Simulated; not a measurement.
Input file:

```yaml
crystal:
  lattice:
    - [1.4456350599, 0.834637791, 4.9770750348]
    - [-1.4456350599, 0.834637791, 4.9770750348]
    - [0.0, -1.6692755819, 4.9770750348]
  atoms:
    - { symbol: W, position: [0.0, 0.0, 0.0] }
    - { symbol: "N", position: [0.1792403856, 0.1792403856, 0.1792403856] }
    - { symbol: "N", position: [0.8207596144, 0.8207596144, 0.8207596144] }
basis:
  ecutwfc: 500
kpoints:
  mp_grid: { grid: [18, 18, 18] }
hamiltonian:
  xc: r2scan
scf:
  occupations: { method: gaussian, width: 0.1 }
output:
  forces: true
  stress: true
  eigenvalues: true
```

It can be run as
```bash
dft run input.yaml --threads 1 --pin off --backend cpu --events-out ev --progress --plain --runs-dir out  # memory cap (--max-ram) not shown
```

All numbers below come from an electronic-structure code, DFT r2SCAN, scalar-relativistic, plane waves, PAW.

Part of what the program printed, abridged (iterations and final results):

```
SCF iter   1: F=—  HF=-11158.391431 eV  |F-HF|=—  |Δ(HF+E_count)|=         —  Δρ=1.33e-2  dr2=3.19e-2  dr2_τ=4.74e-2  ethr=1.77e-3  ⟨swp⟩=5.1  Hψ=41811  notcnv=0
SCF iter   2: F=—  HF=-11158.415922 eV  |F-HF|=—  |Δ(HF+E_count)|=   2.45e-2  Δρ=7.58e-3  dr2=1.26e-2  dr2_τ=6.05e-4  ethr=1.33e-4  ⟨swp⟩=2.7  Hψ=19006  notcnv=0
SCF iter   3: F=—  HF=-11158.416772 eV  |F-HF|=—  |Δ(HF+E_count)|=   8.51e-4  Δρ=3.56e-3  dr2=8.76e-3  dr2_τ=9.37e-4  ethr=5.26e-5  ⟨swp⟩=2.4  Hψ=14969  notcnv=0
SCF iter   4: F=—  HF=-11158.416098 eV  |F-HF|=—  |Δ(HF+E_count)|=   6.74e-4  Δρ=9.99e-4  dr2=4.34e-4  dr2_τ=2.28e-5  ethr=3.65e-5  ⟨swp⟩=1.0  Hψ=9299  notcnv=0
SCF iter   5: F=—  HF=-11158.416173 eV  |F-HF|=—  |Δ(HF+E_count)|=   7.49e-5  Δρ=2.49e-4  dr2=1.71e-5  dr2_τ=2.77e-6  ethr=1.81e-6  ⟨swp⟩=2.0  Hψ=13015  notcnv=0
SCF iter   6: F=—  HF=-11158.416177 eV  |F-HF|=—  |Δ(HF+E_count)|=   4.30e-6  Δρ=5.25e-5  dr2=6.29e-7  dr2_τ=3.82e-8  ethr=7.12e-8  ⟨swp⟩=2.6  Hψ=14817  notcnv=0
SCF iter   7: F=—  HF=-11158.416178 eV  |F-HF|=—  |Δ(HF+E_count)|=   4.21e-7  Δρ=1.31e-5  dr2=1.10e-7  dr2_τ=4.52e-9  ethr=4.17e-10  ⟨swp⟩=6.0  Hψ=43990  notcnv=0
SCF iter   8: F=-11158.416178 eV  HF=-11158.416178 eV  |F-HF|=4.49e-10  |Δ(HF+E_count)|=   1.06e-8  Δρ=2.44e-6  dr2=1.87e-9  dr2_τ=1.17e-10  ethr=4.17e-10  ⟨swp⟩=4.0  Hψ=27716  notcnv=0
SCF 1 converged in 8 iterations: F = -11158.416178 eV  dr2 = 1.87e-9
SCF converged after 8 iterations
Free energy (F): -11158.416178 eV
Harris-Foulkes:  -11158.416178 eV  (|F-HF|=4.49e-10)
Internal energy: -11158.406167 eV  (E = F + TS)
E sigma→0 (E₀):  -11158.411172 eV
Entropy (-TS):   -0.010011 eV (-3.337 meV/atom)
Fermi energy:    13.581829 eV
--- Per-component energies (eV) ---
  E_band       = -182.816976
  E_kinetic    = 690.219574
  E_local      = -1130.741487  (includes V_loc(G=0)·N_el)
  E_nonlocal   = 96.182299
  E_hartree    = 362.714905
  E_xc         = -360.861441
  E_vxc        = -419.775631  (∫ρ·V_xc dr)
  E_paw        = -8847.012265  (= ΣΔE_a)
  E_vpaw       = -167.555181  (= ΣTr[D̂ρ^β])
  E_aug_tail   = -0.000015  (compensation charges beyond the density's cutoff)
  E_vtau       = 23.424159  (kinetic-family band-sum trace: ∫τ·v_τ [+ j·A + Jᵃ·Aᵃ] dr)
  E_ewald      = -1968.260660
  E_core_change = -0.647078  (= ΣΔE_core)
  E_smearing   = -0.010011  (= −TS)
--- Forces (eV/Å), atoms counted from 1 ---
  atom   1  W      0.00000000     0.00000000     0.00000000
  atom   2  N      0.00000000     0.00000000     0.71684632
  atom   3  N      0.00000000     0.00000000    -0.71684632
--- Stress (GPa, compression-positive) ---
      -14.972921       0.000000       0.000000
        0.000000     -14.972921       0.000000
        0.000000       0.000000     -24.418574
  P = ⅓ Tr σ = -18.1215 GPa (-181.215 kbar)
--- Band table (eV; the first three rows and the last of 580) ---
  k-point 0: bands = ["-63.0083", "-26.9330", "-25.9552", "-25.9552", "-8.2812", "4.0627", "6.6676", "7.7849", "7.7849", "8.5090", "13.0388", "13.0388", "13.0852", "15.2295", "15.5946", "15.5946"]
  k-point 1: bands = ["-63.0063", "-26.9298", "-25.9804", "-25.9610", "-8.2264", "3.9745", "6.7950", "7.0757", "7.7075", "9.2746", "12.9304", "13.1274", "13.1393", "14.9846", "15.6523", "15.6917"]
  k-point 2: bands = ["-63.0008", "-26.9205", "-26.0522", "-25.9777", "-8.0628", "3.6359", "6.3104", "7.1904", "7.4961", "10.2288", "12.6450", "13.2407", "13.4394", "14.5314", "15.2701", "15.6951"]
  k-point 579: bands = ["-63.0082", "-26.9358", "-25.9553", "-25.9553", "-8.1769", "3.0553", "7.6709", "7.8361", "7.8361", "8.2840", "12.9098", "12.9098", "13.2055", "15.6578", "15.6578", "15.7784"]
```

The run converged.

Spin–orbit coupling is left out, which can shift energies with elements as heavy as these.

Run time: the r2SCAN single point behind this (3 atoms in its input) took 17 s of wall time on one thread (processor not recorded). The program was a development build.
